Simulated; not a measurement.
Input of a run:

Contents of input.yaml:

```yaml
crystal:
  lattice:
    - [3.0560497016, 0.0, 0.0]
    - [-1.5280248508, 2.6466166768, 0.0]
    - [0.0, 0.0, 4.63895685]
  atoms:
    - { symbol: Mo, position: [0.6666666667, 0.3333333333, 0.75023157] }
    - { symbol: Mo, position: [0.3333333333, 0.6666666667, 0.24976843] }
    - { symbol: C, position: [0.0, 0.0, 0.5] }
hamiltonian:
  xc: pbesol
  pseudopotentials: { kind: paw }
  hubbard: { sites: [{ species: Mo, l: d, u_eff: 4.0 }] }
kpoints:
  mp_grid: { grid: [10, 10, 6] }
  band_path:
    path:
      - [[0.0, 0.0, 0.0], [0.5, 0.0, 0.0], [0.3333333333, 0.3333333333, 0.0], [0.0, 0.0, 0.0], [0.0, 0.0, 0.5], [0.5, 0.0, 0.5], [0.3333333333, 0.3333333333, 0.5], [0.0, 0.0, 0.5]]
      - [[0.5, 0.0, 0.5], [0.5, 0.0, 0.0]]
      - [[0.3333333333, 0.3333333333, 0.0], [0.3333333333, 0.3333333333, 0.5]]
    npoints: 14
scf:
  occupations: { method: fermi_dirac, width: 0.05 }
  n_extra_bands: 7
output:
  forces: true
  stress: true
  eigenvalues: true
  fatbands: true
```

Potentials or basis: built-in PAW.

Launch:

```sh
$ dft run input.yaml --threads 2 --pin off --max-ram 5632MiB --backend cpu --events-out ev --progress --plain --runs-dir out
```

Predict the largest force.

0.103 eV/Å.

What does it give for the pressure?

-5.8 GPa.

Predict the band gap on the k mesh.

none (metal or under the smearing width).

Eigenvalues of the final occupation matrices:
| site | spin | trace | eigenvalues |
| --- | --- | --- | --- |
| site 1 | 1 | 2.56 | 0.47 0.47 0.50 0.56 0.56 |
| site 2 | 1 | 2.56 | 0.47 0.47 0.50 0.56 0.56 |

Caveat: U without spin polarisation on a metal has little footing; the PAW data sets come from PBE, with cores solved anew for the run's functional, which leaves a small shift of forces and pressure; the U is typed as a test and isn't derived for this compound.

Run time: the PBEsol+U band structure behind this (3 atoms in its input) needed 9.3 s of wall time on 2 threads of AMD EPYC (Zen 3), with a peak memory of 0.4 GiB. The host was shared, so the time is rough. The program was a development build.
